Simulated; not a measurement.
Crystal: ScAs.

```
As Sc
1.0
     0.00000    2.73200    2.73200
     2.73200    0.00000    2.73200
     2.73200    2.73200    0.00000
As Sc
1 1
Cartesian
  2.7320 2.7320 2.7320
  0.0000 0.0000 0.0000
```

| Property | Result |
| --- | --- |
| Program | unnamed code |
| Task | relaxation of cell and atoms |
| Functional | revPBE |
| Dispersion | D4 |
| Potentials or basis | all-electron LAPW, scalar-relativistic |
| Basis error allowed | 0.001 eV/atom |
| k mesh | 8 × 8 × 8 |
| Occupations | fermi-dirac, width 0.05 eV |
| Spin | no spin polarisation |

At the start: volume 20.39 Å³/atom.

Problem. How do energy, volume and symmetry change on relaxing?

Solution. Over 5 steps the energy falls by 4.0 meV/atom and the volume is 19.85 Å³/atom (-2.6 %); space group Fm-3m (No. 225, to 0.05 Å).

The path:
| step | energy change (eV) | largest force (eV/Å) | volume (Å³) |
| --- | --- | --- | --- |
| 1 | 0.0000 | 0.0000 | 40.78 |
| 2 | -0.0039 | 0.0000 | 38.96 |
| 3 | -0.0080 | 0.0000 | 39.74 |
| 4 | -0.0080 | 0.0000 | 39.71 |
| 5 | -0.0080 | 0.0000 | 39.71 |

Final structure:
```cif
data_structure
_symmetry_space_group_name_H-M 'P 1'
_symmetry_Int_Tables_number 1
_cell_length_a 3.8294
_cell_length_b 3.8294
_cell_length_c 3.8294
_cell_angle_alpha 60.000
_cell_angle_beta 60.000
_cell_angle_gamma 60.000
_cell_volume 39.71
loop_
_atom_site_label
_atom_site_type_symbol
_atom_site_fract_x
_atom_site_fract_y
_atom_site_fract_z
_atom_site_occupancy
As1 As 0.50000 0.50000 0.50000 1
Sc1 Sc 0.00000 0.00000 0.00000 1
```

Run time: the revPBE+D4 cell relaxation behind this (2 atoms in its input) took 23 s of wall time on one thread of Arm Neoverse V1, with a peak memory of 0.29 GiB. Launch command: `dft run input.yaml --threads 1 --pin off --max-ram 3072MiB --backend cpu --events-out ev --progress --plain --runs-dir out`. The host was shared, and the program was a development build.
